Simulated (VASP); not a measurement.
CeZn in VASP: convergence with SIGMA

The system is CeZn.

```
Ce Zn
1.0
     3.70000    0.00000    0.00000
     0.00000    3.70000    0.00000
     0.00000    0.00000    3.70000
Ce Zn
1 1
Direct
  0.50000 0.50000 0.50000
  0.00000 0.00000 0.00000
```

| Item | Value |
| --- | --- |
| Program | VASP 6.6.1 |
| Task | single point |
| Functional | PBE |
| Potentials or basis | VASP PAW PBE potentials, release 64 (Ce, Zn) |
| Cutoff | 520 eV |
| k mesh | 7 × 7 × 7 |
| Occupations | gaussian, width 0.3 eV |
| Spin | collinear spin, ferromagnetic start |
| Starting moments | [1.0, 0.0] μB |

These are the settings of the first run; the series varies SIGMA, with any setting tied to it.

Hardware: 1 thread of AMD EPYC 9R45 96-Core Processor (Zen 5) (shared host).

```csv
SIGMA,"energy less the tightest run, at zero smearing (meV/atom)",pressure (GPa),largest site moment (μB),SCF cycles,CPU time (s),peak memory (GiB)
0.3 eV,-5.65,-1.71,0.82,16,29,0.18
0.2 eV,1.25,-2.06,0.81,18,32,0.18
0.15 eV,3.36,-2.29,0.79,18,33,0.18
0.1 eV,5.12,-2.50,0.74,22,41,0.18
0.05 eV,0.20,-3.14,0.23,16,30,0.18
0.02 eV,0.00,-3.13,0.23,16,30,0.18
0.01 eV,0.00,-3.13,0.23,17,30,0.18
```

Against the tightest run, the energy stays within 1 meV/atom from 0.05 eV on; the pressure stays within 0.1 GPa from 0.05 eV on; the largest site moment stays within 0.02 μB from 0.05 eV on. Narrower smearing needs a denser k mesh, so at a fixed mesh the narrowest width isn't the most accurate. The tightest run that finished is the yardstick and may itself not be fully converged.

Caveat, for the tightest run too: the magnetic or orbital state may not be the lowest. The state reached can hang on the start; a lower one may exist.
